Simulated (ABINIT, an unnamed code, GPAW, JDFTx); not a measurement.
# Cost and result for the band gap of ZnSiP2

```cif
data_structure
_symmetry_space_group_name_H-M 'I-42d'
_symmetry_Int_Tables_number 122
_cell_length_a 5.3734
_cell_length_b 5.3734
_cell_length_c 10.4601
_cell_angle_alpha 90.000
_cell_angle_beta 90.000
_cell_angle_gamma 90.000
_cell_volume 302.02
loop_
_atom_site_label
_atom_site_type_symbol
_atom_site_symmetry_multiplicity
_atom_site_Wyckoff_symbol
_atom_site_fract_x
_atom_site_fract_y
_atom_site_fract_z
_atom_site_occupancy
Zn1 Zn 4 a 0.00000 0.50000 0.25000 1
P1 P 8 d 0.25000 0.76730 0.37500 1
Si1 Si 4 b 0.50000 0.00000 0.25000 1
```

```tsv
rung	level	program and potentials	cutoff (eV)	k mesh	task	core time	chip	band gap (eV)	miss (eV)	notes
GGA	PBEsol	unnamed code, all-electron LAPW, scalar-relativistic	-	7 × 7 × 7	band structure	5.4 min	Arm Neoverse V1	1.19	-0.91	-
LDA	LDA	unnamed code, all-electron LAPW, scalar-relativistic	-	7 × 7 × 7	band structure	5.5 min	Arm Neoverse V1	1.19	-0.91	-
GGA	PBE	unnamed code, all-electron LAPW, scalar-relativistic	-	7 × 7 × 7	band structure	5.9 min	Arm Neoverse V1	1.31	-0.79	-
GGA	PBE	ABINIT, JTH PAW PBE v2.0	544	4 × 4 × 4	single point	-	Arm Neoverse N1	(a)	?	6.5 valence electrons an atom on average
GGA	PBE	JDFTx, PseudoDojo-SR-PBE-0.5-standard with smoothed tails	1143	3 × 3 × 3	band structure	-	Arm Neoverse V2	1.31	-0.79	coarse mesh; 8.5 valence electrons an atom on average; from the band path
GGA	PBEsol	JDFTx, PseudoDojo-SR-PBEsol-0.4.1-standard with smoothed tails	1143	3 × 3 × 3	band structure	-	Arm Neoverse V2	1.19	-0.91	coarse mesh; 8.5 valence electrons an atom on average; from the band path
LDA	LDA	JDFTx, PseudoDojo-SR-LDA-0.4.1-standard with smoothed tails	980	3 × 3 × 3	band structure	-	Arm Neoverse V1	1.20	-0.90	coarse mesh; 8.5 valence electrons an atom on average; from the band path
GGA	PBEsol	ABINIT, JTH PAW PBE v2.0	544	4 × 4 × 4	single point	-	Arm Neoverse N1	1.20	-0.90	potentials made for PBE; 6.5 valence electrons an atom on average
LDA	LDA	GPAW, the program's PAW data sets (release 1.2.1) made for this functional	600	5 × 5 × 5	band structure	-	Arm Neoverse V1	1.19	-0.91	6.5 valence electrons an atom on average
GGA	PBE	GPAW, GPAW PAW data sets (gpaw-data 1.2.1)	600	5 × 5 × 5	band structure	-	Arm Neoverse V1	1.31	-0.79	6.5 valence electrons an atom on average
```

Times are single runs on shared hosts, so they are rough; meshes, cutoffs and the tasks' sizes weigh on the time. All rows: no spin polarisation. Gaps are the least found on the k mesh or the band path, and a mesh can miss the band edges. Meshes differ between rows, which moves values too. All levels ran on this one cell, unrelaxed unless noted. Meshes are those of the run's cell of 8 atoms unless a note names another. Misses use the values as printed. Runs on faulty files, with rough fits or with known faults for this quantity aren't shown. No row holds spin-orbit coupling.

Measured: 2.1 eV (arxiv:1506.05371). The runs are for a static lattice.

Estimate the value left out from the other rows.

(a) 1.32 eV, miss -0.78.
